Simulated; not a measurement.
The cell is a 5-atom cell of MgO₂H₂ started from a crystallographic database with hydrogen sites as listed; cell and atoms were relaxed with r2SCAN+rVV10. The symmetry is P-3m1 (No. 164, trigonal); conventional cell a = 3.134 Å, c = 4.613 Å, 7.85 Å³ an atom. Around Mg lie 6 O at 2.09 Å; around H lie 1 O at 0.96 Å; around O lie 1 H at 0.96 Å and 3 Mg at 2.09 Å.

```yaml
crystal:
  lattice:
    - [3.13371, 0.00000, 0.00000]
    - [-1.56685, 2.71387, 0.00000]
    - [0.00000, 0.00000, 4.61251]
  atoms:
    - { symbol: Mg, position: [0.00000, 0.00000, 0.00000] }
    - { symbol: H, position: [0.33333, 0.66667, 0.43326] }
    - { symbol: H, position: [0.66667, 0.33333, 0.56674] }
    - { symbol: O, position: [0.33333, 0.66667, 0.22488] }
    - { symbol: O, position: [0.66667, 0.33333, 0.77512] }
```

3 runs of a PAW code on this cell differ in the functional (and in the settings that go with it). Levels are in eV from each run's valence top; v1 is the last filled band, c1 the first empty one.

Run A, mean stress +1.0 GPa (compression positive):
```tsv
point	v5	v3	v1	c1	c2	c3
Γ	-3.27	-0.80	0.00	7.19	11.03	16.20
M	-4.55	-2.28	-0.29	11.42	12.40	12.79
K	-5.05	-2.17	-1.08	12.65	12.65	12.87
A	-5.07	-0.61	-0.20	9.02	11.33	15.11
L	-5.68	-1.95	-0.74	11.61	11.78	14.73
H	-5.58	-1.91	-1.37	12.81	12.81	13.29
```

Run B, mean stress +5.4 GPa (compression positive):
```tsv
point	v5	v3	v1	c1	c2	c3
Γ	-3.24	-0.73	0.00	4.60	8.42	12.98
M	-4.43	-2.14	-0.25	8.60	9.80	10.01
K	-4.89	-2.04	-1.00	9.77	9.77	10.29
A	-4.90	-0.56	-0.18	6.35	8.61	12.15
L	-5.44	-1.86	-0.67	8.91	8.96	11.89
H	-5.36	-1.79	-1.30	9.90	9.90	10.66
```

Run C, mean stress +1.0 GPa (compression positive):
```tsv
point	v5	v3	v1	c1	c2	c3
Γ	-3.27	-0.79	0.00	6.45	10.28	15.41
M	-4.54	-2.26	-0.28	10.65	11.65	12.02
K	-5.04	-2.14	-1.07	11.88	11.88	12.13
A	-5.05	-0.60	-0.20	8.27	10.58	14.33
L	-5.65	-1.94	-0.73	10.86	11.01	13.96
H	-5.55	-1.89	-1.36	12.04	12.04	12.54
```

Q: Match the runs to PBE, HSE06, PBE0.

A: A is PBE0, B is PBE, C is HSE06. In order of the gap: PBE 4.60, HSE06 6.45, PBE0 7.19 eV.

Calculated for a static, non-magnetic cell.

The program warns that its thresholds are loose for a hybrid's stress.

The meshes of the hybrids are coarse, so their gaps aren't converged to the digits shown.
